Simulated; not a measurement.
YSnAu

```
Y Sn Au
1.0
     4.63550    0.00000    0.00000
    -2.31775    4.01446    0.00000
     0.00000    0.00000    7.37260
Y Sn Au
2 2 2
Direct
  0.00000 0.00000 0.24980
  0.00000 0.00000 0.74980
  0.66667 0.33333 0.47249
  0.33333 0.66667 0.97249
  0.66667 0.33333 0.07000
  0.33333 0.66667 0.57000
```

Atoms are numbered in the order listed.

The cell is COD entry 1510305, as deposited and not checked against the literature; nothing was relaxed.

No spin–orbit coupling, which matters for the heavy atoms here.

Levels of theory: DFT, PBE, all-electron LAPW, scalar-relativistic; DFT, PBE, PAW with the program's default frozen-core files, scalar-relativistic.

For LAPW: a Γ-centred 9×9×5 k mesh, Fermi–Dirac smearing of 0.03 eV, basis error target 1 meV/atom, no spin polarisation. PAW takes a cutoff of 420 eV at this cell. The runs share mesh, smearing and spin set-up. Values come from LAPW unless marked.

```
Stress xx, yy, zz (compression positive)          : 4.46, 4.46, 3.01 GPa
Density of states at the Fermi level (0.2 eV bin) : 0.38 states/eV per cell
Band gap                                          : none: bands cross the Fermi level, a metal
Pressure at this cell                             : 3.98 GPa
Volume per atom                                   : 22.87 Å³
```

Problem. Give the computed value. Löwdin charges (with 0.39 e of the cell spilling out of the atomic basis, so their sizes and signs hang on that basis).

Solution. Y1 0.25, Sn3 -0.65, Au5 0.60 e.

Problem. Give the computed value. Bader charges (from the PAW run).

Solution. Y1 +1.59, Sn3 -0.24, Au5 -1.35 e.

Problem. Give the computed value. Largest force.

Solution. 0.030 eV/Å on Au5.

Run times: of two timed runs behind this (inputs of 6 atoms), the shorter took 54 s of wall time and the longer 6.2 min, on 2 threads (processor not recorded). Launch command: `dft run input.yaml --threads 2 --pin off --max-ram 6144MiB --backend cpu --events-out ev --progress --plain --runs-dir out`. The program was a development build.
